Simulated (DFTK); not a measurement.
A run of DFTK 0.8.2 is set up as follows.

The input run.jl:

```julia
using DFTK
using PseudoPotentialData
using Unitful, UnitfulAtomic
using LinearAlgebra, Printf
include("save.jl")
disable_threading()

# lattice vectors are the columns
lattice = austrip(1u"Å") * [           0.0   3.7069394613   3.7069394613;
             3.7069394613            0.0   3.7069394613;
             3.7069394613   3.7069394613            0.0]
symbols   = [:K, :K, :S]
positions = [[0.25, 0.25, 0.25],
             [0.75, 0.75, 0.75],
             [0.0, 0.0, 0.0]]
pseudopotentials = PseudoFamily("dojo.nc.sr.pbesol.v0_4_1.standard.upf")
elements = Dict(s => ElementPsp(s, pseudopotentials) for s in unique(symbols))
atoms    = [elements[s] for s in symbols]

build_model(lattice, positions; symmetries=true) =
    model_DFT(lattice, atoms, positions;
              functionals=PBEsol(),
              temperature=austrip(0.05u"eV"),
              smearing=Smearing.FermiDirac(),
              symmetries)
Ecut  = 37.0  # hartree
kgrid = [6, 6, 6]
tol   = 1e-6
to_GPa = ustrip(uconvert(u"GPa", 1u"hartree/bohr^3"))

results["points"] = []
for scale in [0.94, 0.96, 0.98, 1.0, 1.02, 1.04, 1.06]
    println("\n=== scale = ", scale)
    model = build_model(cbrt(scale) * lattice, positions)
    basis = PlaneWaveBasis(model; Ecut, kgrid)
    t0 = time()
    scfres = self_consistent_field(basis;
                                   tol,
                                   nbandsalg=AdaptiveBands(model; n_bands_converge=17))
    seconds = time() - t0
    @printf "SCF: %d iterations, %.1f s\n" scfres.n_iter seconds
    forces = compute_forces_cart(scfres)
    stress = compute_stresses_cart(scfres)
    @printf "V = %.5f Å^3  F = %.8f Ha  max force = %.5f eV/Å  p = %.4f GPa\n" ustrip(auconvert(u"Å^3", model.unit_cell_volume)) scfres.energies.total ustrip(auconvert(u"eV/Å", maximum(norm, forces))) (-tr(stress) / 3 * to_GPa)
    push!(results["points"], save_scf!(scfres; forces, stress, d=Dict{String,Any}("seconds" => seconds, "n_matvec" => get(scfres, :n_matvec, 0))))
end

# third-order Birch-Murnaghan fit in x = V^(-2/3)
V = [0.94, 0.96, 0.98, 1.0, 1.02, 1.04, 1.06] * abs(det(lattice))
E = [p["total"] for p in results["points"]]
x = V .^ (-2 / 3)
c = [x .^ 0 x x .^ 2 x .^ 3] \ E
Δ = c[3]^2 - 3c[2] * c[4]
if Δ > 0
    x0 = (-c[3] + sqrt(Δ)) / 3c[4]
    B0 = 4 / 9 * x0^(7 / 2) * (2c[3] + 6c[4] * x0)
    @printf "V0 = %.4f Å^3  B0 = %.2f GPa\n" ustrip(auconvert(u"Å^3", x0^(-3 / 2))) B0 * to_GPa
end
```

Potentials or basis: dojo.nc.sr.pbesol.v0_4_1.standard.upf (PBEsol).

The run is started by

```sh
$ julia --threads=1 run.jl  # save.jl only writes the numbers to a file and isn't shown; printed stress counts tension as positive; times include loading and compiling
```

**Question.** What does it give for the equilibrium volume?

**Answer.** 32.89 Å³/atom.

**Question.** Estimate the bulk modulus.

**Answer.** 20 GPa.

**Question.** Estimate the pressure derivative of the bulk modulus.

**Answer.** 4.4.

Energy against volume, from the lowest point:
| volume (Å³/atom) | energy (meV/atom) |
| --- | --- |
| 31.921 | 1.72 |
| 32.601 | 0.00 |
| 33.280 | 0.12 |
| 33.959 | 1.89 |
| 34.638 | 5.12 |
| 35.317 | 9.67 |
| 35.997 | 15.40 |

The PBEsol equation of state behind this (3 atoms in its input) took 15 min of wall time on one thread of Intel Xeon 6975P-C (Granite Rapids). The host was shared with other jobs, which can slow a run.
